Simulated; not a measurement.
Crystal: Sr2CuO3.

```
Sr Cu O
1.0
    -1.74250    1.95600    6.34400
     1.74250   -1.95600    6.34400
     1.74250    1.95600   -6.34400
Sr Cu O
2 1 3
Direct
  0.85240 0.35240 0.50000
  0.14760 0.64760 0.50000
  0.50000 0.00000 0.50000
  0.00000 0.00000 0.00000
  0.65400 0.15400 0.50000
  0.34600 0.84600 0.50000
```

Base run:

| Property | Result |
| --- | --- |
| Program | unnamed code |
| Functional | PBEsol |
| Potentials or basis | all-electron LAPW, scalar-relativistic |
| Cutoff | 405 eV |
| Density cutoff | 1619 eV |
| Basis error allowed | 0.002 eV/atom |
| k mesh | 10 × 10 × 10 |
| Occupations | fermi-dirac, width 0.05 eV |
| Spin | no spin polarisation |

Its results: pressure -2.1 GPa; largest force 0.164 eV/Å.

Question: The run is repeated on the same cell with these changes: functional from PBEsol to LDA. What comes out?

Answer: Pressure -6.2 GPa; largest force 0.185 eV/Å.

LDA binds more tightly than PBEsol, so the same cell stands under less pressure.

Caveats: an odd number of electrons without spin polarisation forces a metal; a magnetic or distorted state may lie lower; the run has no spin polarisation.

Not every run made on this cell is shown here.

Wall times with 6 atoms in the input: PBEsol band structure, 3.6 min; LDA band structure, 3.6 min. They ran on 4 threads of Intel Xeon at 2.5 GHz (Skylake/Cascade Lake). This isn't a like-for-like benchmark. The hosts were shared, so the times are rough. The program was a development build.
